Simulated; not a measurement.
SiO2:

```
CELL_PARAMETERS angstrom
4.91656 0.00000 0.00000
-2.45828 4.25786 0.00000
0.00000 0.00000 5.43163
ATOMIC_POSITIONS crystal
Si 0.46880 0.00000 0.66667
Si 0.53120 0.53120 0.00000
Si 0.00000 0.46880 0.33333
O 0.73144 0.14454 0.45218
O 0.85546 0.58690 0.11885
O 0.41310 0.26856 0.78551
O 0.26856 0.41310 0.21449
O 0.58690 0.85546 0.88115
O 0.14454 0.73144 0.54782
```

The cell comes from a database or a generator and needn't be the stable form of this composition.

Base run:

```yaml
Program: an electronic-structure code
Functional: PBEsol
Potentials_or_basis: built-in PAW
Cutoff: "420 eV (not typed: the program's choice for these potentials)"
k_mesh: 6 × 6 × 5
Occupations: fermi-dirac, width 0.05 eV
Spin: no spin polarisation
```

Its results: band gap on the k mesh 5.83 eV, indirect (least direct gap 6.14 eV); pressure 2.6 GPa; largest force 0.180 eV/Å.

Question: The run is repeated on the same cell with these changes: functional from PBEsol to r2SCAN; cutoff from 420 eV (not typed: the program's choice for these potentials) to 500 eV (not typed: the program's choice for these potentials). What comes out?

Answer: Band gap on the k mesh 6.60 eV, indirect (least direct gap 6.90 eV); pressure 0.1 GPa; largest force 0.034 eV/Å.

r2SCAN gives the wider gap, since meta-GGAs in the generalised Kohn-Sham scheme recover part of the derivative discontinuity.

Caveats: the PAW data sets come from PBE, with cores solved anew for the run's functional, which leaves a small shift of forces and pressure.

Wall time of the runs with 9 atoms in the input: PBEsol band structure, 8.7 s; r2SCAN band structure, 9.8 s. They ran on 4 threads of Intel Xeon 6975P-C (Granite Rapids). Launch command: `dft run input.yaml --threads 4 --pin off --max-ram 11264MiB --backend cpu --events-out ev --progress --plain --runs-dir out`. This isn't a like-for-like benchmark. The hosts were shared with other jobs. The program was a development build.
